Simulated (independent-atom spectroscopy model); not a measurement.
Electron backscattering and penetration of BaSnP₂O₈

Material: BaSnP₂O₈, density 4.369 g/cm³ (from a cell in the Crystallography Open Database). Monte Carlo simulation with 6000 electron tracks, free-atom Dirac elastic cross sections and the Joy-Luo stopping power; no straggling, secondaries or channelling.

Input settings:

```yaml
task: "sem"
elements: ["Ba", "Sn", "P", "O"]
counts: [1, 1, 2, 8]
density: 4.369   # g/cm^3
beam_energy: [2, 10, 20]   # keV
tilt: 0   # deg
```

Beam tilt 0° from the normal.

```tsv
beam (keV)	backscatter coefficient	mean exit energy / beam energy	depth holding 99 % of tracks (nm)	median deposition depth (nm)	radius holding 90 % of exits (nm)
2	0.27	0.69	56	18	27
10	0.28	0.69	670	220	370
20	0.29	0.69	2100	670	1200
```

Run: 0.99 s of CPU time on 1 thread of Intel(R) Xeon(R) Processor @ 2.60GHz (shared host), peak memory 0.87 GiB.
